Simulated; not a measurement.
The system is LiO.

```
O Li
1.0
     2.53812    0.00000    0.00000
     0.00000    2.53812    0.00000
     0.00000    0.00000    2.53812
O Li
1 1
Direct
  0.00000 0.00000 0.00000
  0.50000 0.50000 0.50000
```

The cell comes from a database or a generator and needn't be the stable form of this composition.

* Program: an electronic-structure code
* Task: relaxation of cell and atoms
* Functional: r2SCAN
* Dispersion: rVV10
* Potentials or basis: built-in PAW
* Cutoff: 500 eV (not typed: the program's choice for these potentials)
* k mesh: 10 × 10 × 10
* Occupations: fermi-dirac, width 0.05 eV
* Spin: no spin polarisation

At the start: volume 8.18 Å³/atom.

How do energy, volume and symmetry change on relaxing?

It ends after 8 steps and the volume is 7.37 Å³/atom (-9.9 %); space group Pm-3m (No. 221, to 0.05 Å).

The path:
| step | energy change (eV) | largest force (eV/Å) | volume (Å³) |
| --- | --- | --- | --- |
| 1 | 0.0000 | 0.0000 | 16.35 |
| 2 | -0.0311 | 0.0000 | 15.65 |
| 3 | -0.0474 | 0.0000 | 14.55 |
| 4 | -0.0480 | 0.0000 | 14.75 |
| 5 | -0.0480 | 0.0000 | 14.73 |
| 6 | -0.0472 | 0.0000 | 14.73 |
| 7 | -0.0472 | 0.0000 | 14.74 |
| 8 | -0.0472 | 0.0000 | 14.74 |

Final structure:
```
O Li
1.0
     2.45171    0.00000    0.00000
     0.00000    2.45171    0.00000
     0.00000    0.00000    2.45171
O Li
1 1
Cartesian
  0.0000 0.0000 0.0000
  1.2259 1.2259 1.2259
```

Caveat: the plane-wave basis is chosen anew once the cell has moved, so the energies of steps on either side of that aren't comparable; an odd number of electrons without spin polarisation forces a metal; a magnetic or distorted state may lie lower; pairwise dispersion overbinds metals, which lowers pressure and volume; the PAW data sets come from PBE, with cores solved anew for the run's functional, which leaves a small shift of forces and pressure.

Cost: the run behind this (2 atoms in its input) took 8.8 s on 2 threads of Arm Neoverse V1, with a peak memory of 0.35 GiB. Launch command: `dft run input.yaml --threads 2 --pin off --max-ram 5632MiB --backend cpu --events-out ev --progress --plain --runs-dir out`. The host was shared, so the time is rough. The program was a development build.
